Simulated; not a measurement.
MgSe:

```
Se Mg
1.0
     0.00000    2.72550    2.72550
     2.72550    0.00000    2.72550
     2.72550    2.72550    0.00000
Se Mg
1 1
Cartesian
  2.7255 2.7255 2.7255
  0.0000 0.0000 0.0000
```

Base run:

| Property | Result |
| --- | --- |
| Program | unnamed code |
| Functional | PBEsol |
| Potentials or basis | all-electron LAPW, scalar-relativistic |
| Cutoff | 192 eV |
| Density cutoff | 767 eV |
| Basis error allowed | 0.001 eV/atom |
| k mesh | 8 × 8 × 8 |
| Occupations | fermi-dirac, width 0.05 eV |
| Spin | no spin polarisation |

Its results: band gap on the k mesh 1.77 eV, indirect (least direct gap 2.50 eV); pressure -0.1 GPa.

After a change of settings the same cell gave: band gap on the k mesh 1.66 eV, indirect (least direct gap 2.38 eV); pressure -2.1 GPa. Which change was it?
A. potentials or basis from all-electron LAPW, scalar-relativistic to all-electron PAW datasets made for the crystal; k mesh from 8 × 8 × 8 to 6 × 6 × 6
B. functional from PBEsol to PBE; occupations from fermi-dirac, width 0.05 eV to gaussian, width 0.1 eV
C. functional from PBEsol to LDA

C.

LDA binds more tightly than PBEsol, so the same cell stands under less pressure.

Not every run made on this cell is shown here.

Wall-clock times with 2 atoms in the input: PBEsol single point (2 runs), 1.1 to 2.4 s each on 1 to 2 threads; PBE single point, 3.7 s on one thread; LDA band structure, 6.7 s on one thread. They ran on various Arm Neoverse and Intel Xeon processors. This isn't a like-for-like benchmark. The hosts were shared, and the program was a development build.
